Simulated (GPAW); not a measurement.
# SbAs (R3m) in GPAW: a series of runs

One crystal, SbAs, is run at these levels: PBE; tasks: single point.

Program: GPAW 26.7.0. These are calculated values, not measurements. Logs are shortened: lines on timing, memory, paths and dates and some standing lists are left out, and cuts for length are marked. The log counts tension as positive stress, the text compression.

### 1 Starting point

The structure is trigonal, space group R3m (No. 160). The conventional cell has a = 4.065 Å, b = 4.065 Å, c = 11.150 Å, α = 90.00°, β = 90.00°, γ = 120.00°. Sb (site symmetry 3m) has 3 As at 2.73 Å as nearest neighbours. Around As (site symmetry 3m) lie 3 Sb at 2.73 Å.

The cell is a database's computed one.

### 2 Single point, PBE

File run.py:

```python
from ase.dft.bandgap import bandgap
from ase.io import read, write
from ase.units import GPa
from gpaw import GPAW, PW

atoms = read('SbAs.xyz')

calc = GPAW(mode=PW(600),
            xc='PBE',
            kpts={'size': (8, 8, 8), 'gamma': True},
            occupations={'name': 'methfessel-paxton', 'order': 0, 'width': 0.025},
            nbands=19,
            convergence={'density': 1e-05, 'energy': 1e-05},
            maxiter=150,
            txt='gpaw.txt')
atoms.calc = calc
energy = atoms.get_potential_energy()
forces = atoms.get_forces()
stress = atoms.get_stress()
calc.write('gs.gpw')
write('result.traj', atoms)
print(f'Energy: {energy:.6f} eV')
print('Forces (eV/A):')
print(forces.round(4))
print('Stress (GPa):', (stress / GPa).round(3))
print('Fermi level:', round(calc.get_fermi_level(), 4), 'eV')
print(f'Gap: {bandgap(calc)[0]:.4f} eV, direct: {bandgap(calc, direct=True)[0]:.4f} eV')
```

File SbAs.xyz:

```xyz
2
Lattice="2.0327141219 1.1735880455 3.7165943000 -2.0327141219 1.1735880455 3.7165943000 0.0000000000 -2.3471760909 3.7165943000" Properties=species:S:1:pos:R:3 pbc="T T T"
Sb     0.0000000000      0.0000000001      8.5953853658
As     0.0000000000      0.0000000000      2.5544198338
```

Potentials or basis: GPAW PAW data sets (gpaw-data 1.2.1), pw.

The run is started by

```console
> OMP_NUM_THREADS=1 python run.py
```

gpaw.txt:

```text
__  _  _
 | _ |_)|_||  |
 |__||  | ||/\| - 26.7.0

Input parameters:
  mode=PW(ecut=600.0),
  convergence={'density': 1e-05, 'energy': 1e-05},
  kpts=MonkhorstPack(size=(8, 8, 8), gamma=True),
  maxiter=150,
  nbands=19,
  occupations=Occupations(name='methfessel-paxton', order=0, width=0.025),
  xc=XC(name='PBE')

Diagonalizing LCAO Hamiltonian
Converting LCAO to pw mode

       Sb

       As

Atoms  # Å, Bohr magnetons
|   | symbol |        x |        y |        z |    initial magnetic moments |
|---|--------|----------|----------|----------|-----------------------------|
| 0 |     Sb | 0.000000 | 0.000000 | 8.595385 | ( 0.0000,  0.0000,  0.0000) |
| 1 |     As | 0.000000 | 0.000000 | 2.554420 | ( 0.0000,  0.0000,  0.0000) |

Unit cell  # Å
| periodic |         x |         y |        z |  lengths |    angles |
|----------|-----------|-----------|----------|----------|-----------|
|      yes |  2.032714 |  1.173588 | 3.716594 | 4.395715 | 55.088154 |
|      yes | -2.032714 |  1.173588 | 3.716594 | 4.395715 | 55.088154 |
|      yes |  0.000000 | -2.347176 | 3.716594 | 4.395715 | 55.088154 |

Number of symmetries: 6
Symmetry operations  # r_c * U_cc + t_c -> r_c
|   | kind |            matrix            |
|---|------|------------------------------|
| 0 |  E   |  1, 0, 0,  0, 1, 0,  0, 0, 1 |
| 1 |  σ   |  1, 0, 0,  0, 0, 1,  0, 1, 0 |
| 2 |  σ   |  0, 1, 0,  1, 0, 0,  0, 0, 1 |
| 3 |  C3  |  0, 1, 0,  0, 0, 1,  1, 0, 0 |
| 4 |  C3  |  0, 0, 1,  1, 0, 0,  0, 1, 0 |
| 5 |  σ   |  0, 0, 1,  0, 1, 0,  1, 0, 0 |

BZ-sampling:
  Number of BZ points: 512
  Number of IBZ points: 65

  Monkhorst-Pack size: [8, 8, 8]
  Monkhorst-Pack shift: [0.0625, 0.0625, 0.0625]

K-points  # in reciprocal-cell coordinates
|     |                                coordinates |     weight |
|-----|--------------------------------------------|------------|
|   0 | (  0.00000000,   0.00000000,   0.00000000) | 0.00195312 |
|   1 | (  0.12500000,   0.00000000,  -0.12500000) | 0.01171875 |
|   2 | (  0.12500000,   0.00000000,   0.00000000) | 0.01171875 |
|   3 | (  0.12500000,   0.12500000,  -0.12500000) | 0.01171875 |
|   4 | (  0.12500000,   0.12500000,   0.00000000) | 0.01171875 |
|   5 | (  0.12500000,   0.12500000,   0.12500000) | 0.00390625 |
|   6 | (  0.25000000,  -0.12500000,  -0.12500000) | 0.01171875 |
|   7 | (  0.25000000,   0.00000000,  -0.25000000) | 0.01171875 |
|   8 | (  0.25000000,   0.00000000,  -0.12500000) | 0.02343750 |
|   9 | (  0.25000000,   0.00000000,   0.00000000) | 0.01171875 |
| ... |                                            |            |
|  64 | (  0.50000000,   0.50000000,   0.50000000) | 0.00195312 |

Plane wave coefficients: 1809
Cutoff: 600.0 eV

Spin-components: 1 (collinear spins)
Bands:           19
Projectors:      11
Spin-degeneracy: 2
Datatype:        complex128

Parallelization:
  kpt:    1
  domain: 1
  band:   1

Density:
  Valence electrons: 20.0
  Components: 1
  Grid points: [25 25 25]
  Charge: 0.0  # |e|

Potential:
  Grid points: [25 25 25]

species:
  Sb:
    name:    Antimony
    Z:       51.0
    valence: 15
    core:    36
    charge:  0.0  # [|e|]
    compensation charges:
      type: gauss
      rc: 0.36  # [Å]
      lmax: 2
    cutoffs:
      filter: 2.23  # [Å]
      core: 2.23  # [Å]
    projectors
    | kind |    occ | energy [eV] | rcut [Å] |
    |------|--------|-------------|----------|
    |   5s |  2.000 |     -12.815 |    1.154 |
    |   5p |  3.000 |      -4.830 |    1.233 |
    |   4d | 10.000 |     -33.514 |    1.196 |
    |    s |        |      14.396 |    1.154 |
    |    p |        |      22.381 |    1.233 |
    |    d |        |      -6.303 |    1.196 |

    Using partial waves for Sb as LCAO basis

  As:
    name:    Arsenic
    Z:       33.0
    valence: 5
    core:    28
    charge:  0.0  # [|e|]
    compensation charges:
      type: gauss
      rc: 0.33  # [Å]
      lmax: 2
    cutoffs:
      filter: 1.87  # [Å]
      core: 2.96  # [Å]
    projectors
    | kind |    occ | energy [eV] | rcut [Å] |
    |------|--------|-------------|----------|
    |   4s |  2.000 |     -14.487 |    1.058 |
    |   4p |  3.000 |      -5.196 |    1.058 |
    |    s |        |      12.725 |    1.058 |
    |    p |        |      22.016 |    1.058 |
    |    d |        |       0.000 |    1.058 |

    Using partial waves for As as LCAO basis

Reference energy: -237784.531848  # eV

eigensolver:
  PPCG
  Converge bands: occupied
  niter=2

density mixing:
  MSR1-Mixer
  Pratt-step length: 0.05
  Maximum mixing coefficient: 0.75
  Old densities: 10
  SVD Regularization: 0.005
  Good broyden scale: 1.0
  Trust region scale: 1.0
  Backstep threshold: 4.0
  History deletion threshold: 6.0
  Fourier metric: weight=20.0, sigma=0.015

occupation numbers:
  Methfessel-Paxton:
    width: 0.0250  # eV
    order: 0

poisson solver:
  ecut: 4800.0  # eV

xc functional:
  name: PBE with 2 nearest neighbor stencil

convergence criteria:
- Maximum integral of absolute [dens]ity change: 1e-05 electrons / valence electron
- Maximum [total energy] change in last 3 cyles: 1e-05 eV / valence electron
- Maximum integral of absolute [eigenst]ate change: 4e-08 eV^2 / valence electron
maximum number of iterations: 150

SCF iterations
|iter     | |      energy | eigst |  dens |
|---------|-|-------------|-------|-------|
|iter:   1| |   -9.148723 | +0.17 |       |
|iter:   2| |   -9.140249 | -2.01 | -1.40 |
|iter:   3| |   -9.106232 | -2.53 | -1.44 |
|iter:   4| |   -9.105045 | -3.27 | -1.95 |
|iter:   5| |   -9.105120 | -4.58 | -2.76 |
|iter:   6| |   -9.105143c| -5.48 | -3.19 |
|iter:   7| |   -9.105144c| -6.53 | -3.96 |
|iter:   8| |   -9.105144c| -7.41c| -4.57 |
|iter:   9| |   -9.105144c| -8.36c| -5.44c|

Converged in 9 steps
Energy contributions relative to reference atoms: (reference = -237784.531848)

Energy contributions:
  Kinetic:           8.725838
  Coulomb:          -9.456204
  Zero:              0.159983
  External:          0.000000
  Xc:               -8.534679
  Entropy:          -0.000165
  Spinorbit:         0.000000
  ----------------------------
  Free energy:      -9.105227
  Extrapolated:     -9.105144

dipole moment: (-0.000000, 0.000000, 3.319004)  # |e|*Ang

Fermi level: 6.702
Eigenvalues  # (at kpt = [0.000, 0.000, 0.000])
| band index |      eig [eV] | occ [0-2] |
|------------|---------------|-----------|
|          0 |       -22.832 |     2.000 |
|        ... |               |           |
|          2 |       -22.802 |     2.000 |
|          3 |       -22.802 |     2.000 |
|          4 |       -22.794 |     2.000 |
|          5 |        -6.974 |     2.000 |
|          6 |         1.094 |     2.000 |
|          7 |         4.350 |     2.000 |
[... 9 lines left out ...]
|         17 |        14.546 |     0.000 |
|         18 |        14.546 |     0.000 |

No gap
No difference between direct/indirect transitions

Forces  # eV/Ang
|       x |        y |        z |
|---------|----------|----------|
| 0.00000 | -0.00000 | -0.16192 |  # Sb   0
| 0.00000 |  0.00000 |  0.16181 |  # As   1

Stress tensor  # eV/Ang^3
|         x |         y |         z |
|-----------|-----------|-----------|
| -0.007501 |  0.000000 |  0.000000 |
| -0.000000 | -0.007501 |  0.000000 |
| -0.000000 |  0.000000 | -0.003423 |

# Writing to gs.gpw (mode='')
```

Run time: 34 s. Hardware: 1 thread of Arm Neoverse V1, shared host; peak memory 0.2 GiB.

Results:

```yaml
Free_energy: -9.1052 eV
Pressure: 1.0 GPa
Largest_force: 0.162 eV/Å
Band_gap_on_the_k_mesh: none (metal or under the smearing width)
```

Forces in eV/Å, atoms in the order of the input:
```
Sb   0.000  0.000 -0.162
As   0.000  0.000  0.162
```

Spin-orbit coupling is left out, which matters for the levels of Sb.

### 3 Single point, PBE

run.py, as its differences from that of step 2:

```diff
@@ -1,3 +1,4 @@
+from ase import Atoms
 from ase.dft.bandgap import bandgap
-from ase.io import read, write
+from ase.io import write
 from ase.units import GPa
@@ -5,3 +6,9 @@
 
-atoms = read('SbAs.xyz')
+atoms = Atoms(['Sb', 'As'],
+              cell=[[2.0327141219, 1.1735880455, 3.7165943],
+                    [-2.0327141219, 1.1735880455, 3.7165943],
+                    [0.0, -2.3471760909, 3.7165943]],
+              scaled_positions=[[0.77090159, 0.77090159, 0.77090159],
+                                [0.22910041, 0.22910041, 0.22910041]],
+              pbc=True)
 
@@ -10,3 +17,3 @@
             kpts={'size': (8, 8, 8), 'gamma': True},
-            occupations={'name': 'methfessel-paxton', 'order': 0, 'width': 0.025},
+            occupations={'name': 'methfessel-paxton', 'order': 0, 'width': 0.026000000000000002},
             nbands=19,
```

Potentials or basis: GPAW PAW data sets (gpaw-data 1.2.1), pw.

The run is started by

```console
> OMP_NUM_THREADS=1 python run.py
```

It took 34 s on 1 thread of Arm Neoverse V1, shared host; peak memory 0.2 GiB.

It converged, with:

| Quantity | Value |
| --- | --- |
| Free energy | -9.1052 eV |
| Pressure | 1.0 GPa |
| Largest force | 0.162 eV/Å |
| Band gap on the k mesh | none (metal or under the smearing width) |

Forces on the atoms (eV/Å):
```
Sb   0.000  0.000 -0.162
As   0.000  0.000  0.162
```

Stress tensor (GPa, compression positive):
```
1.20 0.00 0.00
0.00 1.20 0.00
0.00 0.00 0.55
```

Levels at points of the mesh, in eV from the Fermi level:
```tsv
k point	band 6	band 7	band 8	band 9	band 10	band 11	band 12	band 13	band 14	band 15
(0.00, 0.00, 0.00)	-13.68	-5.61	-2.35	-1.92	-1.92	1.77	2.74	2.74	6.00	6.00
(0.50, 0.00, 0.00)	-11.51	-9.93	-2.43	-2.43	-0.56	-0.29	0.37	1.01	7.78	8.44
(0.50, 0.50, 0.00)	-11.40	-8.66	-5.53	-3.89	-3.77	1.51	4.90	5.84	6.53	9.67
(0.50, 0.50, 0.50)	-12.47	-9.26	-1.60	-1.60	-0.72	0.59	0.59	1.42	7.12	9.46
```

The run has no spin-orbit coupling, so splittings on Sb are missing.

### 4 Single point, PBE

File run.py:

```python
from ase.dft.bandgap import bandgap
from ase.io import read, write
from ase.units import GPa
from gpaw import GPAW, PW

atoms = read('POSCAR')

calc = GPAW(mode=PW(600),
            xc='PBE',
            kpts={'size': (8, 8, 8), 'gamma': True},
            occupations={'name': 'methfessel-paxton', 'order': 0, 'width': 0.027000000000000003},
            nbands=19,
            convergence={'density': 1e-05, 'energy': 1e-05},
            maxiter=150,
            txt='gpaw.txt')
atoms.calc = calc
energy = atoms.get_potential_energy()
forces = atoms.get_forces()
stress = atoms.get_stress()
calc.write('gs.gpw')
write('result.traj', atoms)
print(f'Energy: {energy:.6f} eV')
print('Forces (eV/A):')
print(forces.round(4))
print('Stress (GPa):', (stress / GPa).round(3))
print('Fermi level:', round(calc.get_fermi_level(), 4), 'eV')
print(f'Gap: {bandgap(calc)[0]:.4f} eV, direct: {bandgap(calc, direct=True)[0]:.4f} eV')
```

File POSCAR:

```
SbAs
1.0
    2.0327141219      1.1735880455      3.7165943000
   -2.0327141219      1.1735880455      3.7165943000
    0.0000000000     -2.3471760909      3.7165943000
Sb As
1 1
Direct
    0.7709015900      0.7709015900      0.7709015900
    0.2291004100      0.2291004100      0.2291004100
```

Potentials or basis: GPAW PAW data sets (gpaw-data 1.2.1), pw.

The run is started by

```console
> OMP_NUM_THREADS=1 python run.py
```

gpaw.txt:

```text
__  _  _
 | _ |_)|_||  |
 |__||  | ||/\| - 26.7.0

Input parameters:
  mode=PW(ecut=600.0),
  convergence={'density': 1e-05, 'energy': 1e-05},
  kpts=MonkhorstPack(size=(8, 8, 8), gamma=True),
  maxiter=150,
  nbands=19,
  occupations=Occupations(name='methfessel-paxton', order=0, width=0.027000000000000003),
  xc=XC(name='PBE')

Diagonalizing LCAO Hamiltonian
Converting LCAO to pw mode

       Sb

       As

Atoms  # Å, Bohr magnetons
|   | symbol |         x |        y |        z |    initial magnetic moments |
|---|--------|-----------|----------|----------|-----------------------------|
| 0 |     Sb | -0.000000 | 0.000000 | 8.595385 | ( 0.0000,  0.0000,  0.0000) |
| 1 |     As |  0.000000 | 0.000000 | 2.554420 | ( 0.0000,  0.0000,  0.0000) |

Unit cell  # Å
| periodic |         x |         y |        z |  lengths |    angles |
|----------|-----------|-----------|----------|----------|-----------|
|      yes |  2.032714 |  1.173588 | 3.716594 | 4.395715 | 55.088154 |
|      yes | -2.032714 |  1.173588 | 3.716594 | 4.395715 | 55.088154 |
|      yes |  0.000000 | -2.347176 | 3.716594 | 4.395715 | 55.088154 |

[... 156 lines left out ...]
Converged in 9 steps
Energy contributions relative to reference atoms: (reference = -237784.531848)

Energy contributions:
  Kinetic:           8.725838
  Coulomb:          -9.456204
  Zero:              0.159983
  External:          0.000000
  Xc:               -8.534679
  Entropy:          -0.000179
  Spinorbit:         0.000000
  ----------------------------
  Free energy:      -9.105240
  Extrapolated:     -9.105151

dipole moment: (-0.000000, 0.000000, 3.319004)  # |e|*Ang

Fermi level: 6.702
Eigenvalues  # (at kpt = [0.000, 0.000, 0.000])
| band index |      eig [eV] | occ [0-2] |
|------------|---------------|-----------|
|          0 |       -22.832 |     2.000 |
|        ... |               |           |
|          2 |       -22.802 |     2.000 |
|          3 |       -22.802 |     2.000 |
|          4 |       -22.794 |     2.000 |
|          5 |        -6.974 |     2.000 |
|          6 |         1.094 |     2.000 |
|          7 |         4.350 |     2.000 |
[... 9 lines left out ...]
|         17 |        14.546 |     0.000 |
|         18 |        14.546 |     0.000 |

No gap
No difference between direct/indirect transitions

Forces  # eV/Ang
|       x |        y |        z |
|---------|----------|----------|
| 0.00000 | -0.00000 | -0.16192 |  # Sb   0
| 0.00000 |  0.00000 |  0.16181 |  # As   1

Stress tensor  # eV/Ang^3
|         x |         y |         z |
|-----------|-----------|-----------|
| -0.007501 |  0.000000 |  0.000000 |
|  0.000000 | -0.007501 |  0.000000 |
|  0.000000 |  0.000000 | -0.003423 |

# Writing to gs.gpw (mode='')
```

Wall time 34 s (1 thread of Arm Neoverse V1, shared host); peak memory 0.2 GiB.

What came out:

```
Free energy            : -9.1052 eV
Pressure               : 1.0 GPa
Largest force          : 0.162 eV/Å
Band gap on the k mesh : none (metal or under the smearing width)
```

Forces in eV/Å, atoms in the order of the input:
```
Sb   0.000  0.000 -0.162
As   0.000  0.000  0.162
```

### 5 The runs side by side

| smearing | gap on the mesh (eV) | pressure (GPa) | largest force (eV/Å) |
| --- | --- | --- | --- |
| gaussian 0.025 eV | none | 1.0 | 0.16 |
| gaussian 0.026 eV | none | 1.0 | 0.16 |
| gaussian 0.027 eV | none | 1.0 | 0.16 |

Alike in all rows: task single point; level PBE; potentials or basis GPAW PAW data sets (gpaw-data 1.2.1), pw; no spin polarisation; cell as given; k mesh 8 × 8 × 8; cutoff (eV) 600.

Every run on the cell as given and a fine mesh finds a metal.

Total energies depend on the potentials used, so only differences within one code and one set of settings carry meaning.
